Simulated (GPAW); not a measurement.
Crystal: Pd.

```xyz
1
Lattice="0.0000 1.9465 1.9465 1.9465 0.0000 1.9465 1.9465 1.9465 0.0000" Properties=species:S:1:pos:R:3 pbc="T T T"
Pd    0.0000    0.0000    0.0000
```

```yaml
Program: GPAW 26.7.0
Task: relaxation of cell and atoms
Functional: RPBE
Potentials_or_basis: the program's PAW data sets (release 1.2.1) made for this functional
Cutoff: 600 eV
Basis: pw
k_mesh: 12 × 12 × 12
Occupations: fermi-dirac, width 0.05 eV
Spin: no spin polarisation
```

At the start: pressure 11.9 GPa; volume 14.75 Å³/atom.

Task: How do energy, volume and symmetry change on relaxing?

Result: Over 4 steps the energy falls by 34.1 meV/atom and the volume is 15.76 Å³/atom (+6.8 %); space group Fm-3m (No. 225, to 0.05 Å).

The path:
```
step  energy change (eV)  largest force (eV/Å)  pressure (GPa)  volume (Å³)
   1              0.0000                0.0000           11.86        14.75
   2             -0.0315                0.0000            3.04        15.46
   3             -0.0341                0.0000            0.32        15.72
   4             -0.0341                0.0000            0.01        15.76
```

Final structure:
```yaml
crystal:
  lattice:
    - [0.00000, 1.98983, 1.98983]
    - [1.98983, 0.00000, 1.98983]
    - [1.98983, 1.98983, 0.00000]
  atoms:
    - { symbol: Pd, position: [0.00000, 0.00000, 0.00000] }
```

Caveat: the real-space grid changes only in steps as the cell moves.

Run time: the RPBE cell relaxation behind this took 38 s (wall time) on one thread of Arm Neoverse V1. The host was shared with other jobs, which can slow a run.
